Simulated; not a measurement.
Here is a calculation.

input.yaml

```yaml
crystal:
  lattice:
    - [3.1059, 0.0, 0.0]
    - [-1.55295, 2.6897883016, 0.0]
    - [0.0, 0.0, 4.9464]
  atoms:
    - { symbol: Ta, position: [0.6666666667, 0.3333333333, 0.74799] }
    - { symbol: Ta, position: [0.3333333333, 0.6666666667, 0.25201] }
    - { symbol: C, position: [0.0, 0.0, 0.0] }
kpoints:
  mp_grid: { grid: [8, 8, 4] }
  band_path:
    path:
      - [0.0, 0.0, 0.0]
      - [0.5, 0.0, 0.0]
      - [0.3333333333, 0.3333333333, 0.0]
      - [0.0, 0.0, 0.0]
      - [0.0, 0.0, 0.5]
      - [0.5, 0.0, 0.5]
      - [0.3333333333, 0.3333333333, 0.5]
      - [0.0, 0.0, 0.5]
    npoints: 6
scf:
  occupations: { method: fermi_dirac, width: 0.05 }
hamiltonian:
  xc: pbesol
  pseudopotentials: { kind: all_electron, lapw: { basis_error: 0.002 } }
output:
  forces: true
  stress: true
  eigenvalues: true
```

Potentials or basis: all-electron LAPW, scalar-relativistic.

Command:

```bash
$ dft run input.yaml --threads 2 --pin off --max-ram 8192MiB --backend cpu --events-out ev --progress --plain --runs-dir out
```

Question: What does it give for the band gap along the path?

Answer: None (metal or under the smearing width).

Question: Predict the pressure.

Answer: -3.1 GPa.

Stress tensor (GPa, compression positive):
```
-2.91  0.00  0.00
 0.00 -2.91  0.00
 0.00  0.00 -3.47
```

Caveat: spin-orbit coupling is left out, which moves the levels of the heavy elements.

Time and hardware: the PBEsol band structure behind this (3 atoms in its input) took 20 s of wall time on 2 threads of AMD EPYC 7R43 (Zen 3), with a peak memory of 0.44 GiB. The host was shared, so the time is rough. The program was a development build.
